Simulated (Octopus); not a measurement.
**AlAs under changes of volume**

One of the cells (22.675 Å³/atom); the others are scaled copies at fixed shape and fractional positions:

```
As Al
1.0
     0.00000    2.83040    2.83040
     2.83040    0.00000    2.83040
     2.83040    2.83040    0.00000
As Al
1 1
Direct
  0.75000 0.75000 0.75000
  0.00000 0.00000 0.00000
```

| Quantity | Value |
| --- | --- |
| Program | Octopus 16.4 |
| Functional | PBEsol |
| Potentials or basis | pseudodojo_pbesol (PseudoDojo 0.4, PBEsol) |
| Grid spacing | 0.129 Å |
| k mesh | 8 × 8 × 8 |
| Occupations | fermi-dirac, width 0.05 eV |
| Spin | no spin polarisation |

```csv
volume (Å³/atom),energy over the lowest point (meV/atom),gap on the mesh (eV)
21.314,?,?
21.768,19.00,1.25
22.221,8.08,1.29
22.675,1.43,1.33
23.128,0.00,1.36
23.582,2.46,1.39
24.035,7.80,1.42
```

Q: What does the run at 21.314 Å³/atom give?

A: Energy over the lowest point 34.86 meV/atom; gap on the mesh 1.21 eV.

Worked out: A Birch-Murnaghan fit of order 3 (a polynomial in V^(-2/3)) to the other rows has its minimum at 23.08 Å³/atom with B0 = V·E''(V) = 71 GPa and B' = 6.2. It gives 36.28 meV/atom at 21.314 Å³/atom, against the run's 34.86. A straight line through the other rows of the gap, of slope 1.7 eV per unit of ln V, extrapolates to 1.22 eV, against the run's 1.21.

Energies are extrapolated to zero smearing.

A mesh can miss the band edges. Spin-orbit coupling on As is left out.

Time and hardware: 7 timed runs behind this (PBEsol equation of state; inputs of 2 atoms) took 6.2 to 8.9 min of wall time each (median 6.6 min), on one thread of AMD EPYC 7R43 (Zen 3). Launch command: `OMP_NUM_THREADS=1 octopus > out.log`. The hosts were shared with other jobs.
